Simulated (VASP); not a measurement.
# TiAu under changes of volume

One of the cells (17.177 Å³/atom); the others are scaled copies at fixed shape and fractional positions:

```
Au Ti
1.0
     3.34426    0.00000    0.00000
     0.00000    3.34426    0.00000
     0.00000    0.00000    6.14334
Au Ti
2 2
Direct
  0.50000 0.00000 0.63966
  0.00000 0.50000 0.36034
  0.50000 0.00000 0.13550
  0.00000 0.50000 0.86450
```

Measurements of this composition are mostly on another form, of space group No. 51.

| Property | Result |
| --- | --- |
| Program | VASP 6.6.1 |
| Functional | PBE |
| Potentials or basis | VASP PAW PBE potentials, release 64 (Au, Ti_sv) |
| Cutoff | 520 eV |
| k mesh | 8 × 8 × 5 |
| Occupations | fermi-dirac, width 0.05 eV |
| Spin | no spin polarisation |

```csv
volume (Å³/atom),energy over the lowest point (meV/atom),pressure (GPa),largest force (eV/Å)
15.830,53.41,13.9,0.307
16.167,28.49,9.7,0.236
16.503,11.85,6.0,0.173
17.177,0.00,-0.3,0.072
17.514,3.25,-2.9,0.077
17.851,?,?,?
```

Task: What does the run at 17.851 Å³/atom give?

Result: Energy over the lowest point 11.73 meV/atom; pressure -5.3 GPa; largest force 0.104 eV/Å.

Worked out: A Birch-Murnaghan fit of order 3 (a polynomial in V^(-2/3)) to the other rows has its minimum at 17.15 Å³/atom with B0 = V·E''(V) = 144 GPa and B' = 4.8 at fixed shape and positions, which overstates the stiffness. It gives 11.79 meV/atom at 17.851 Å³/atom, against the run's 11.73, and -dE/dV = -5.2 GPa, against -5.3.

Energies are extrapolated to zero smearing.

Cost: 6 timed runs behind this (PBE equation of state; inputs of 4 atoms) took 74 s to 1.7 min of wall time each (median 84 s), on one MPI rank of Intel Xeon Platinum 8488C (Sapphire Rapids). Launch command: `mpirun -np 1 vasp_std > vasp.out`. The hosts were shared with other jobs.
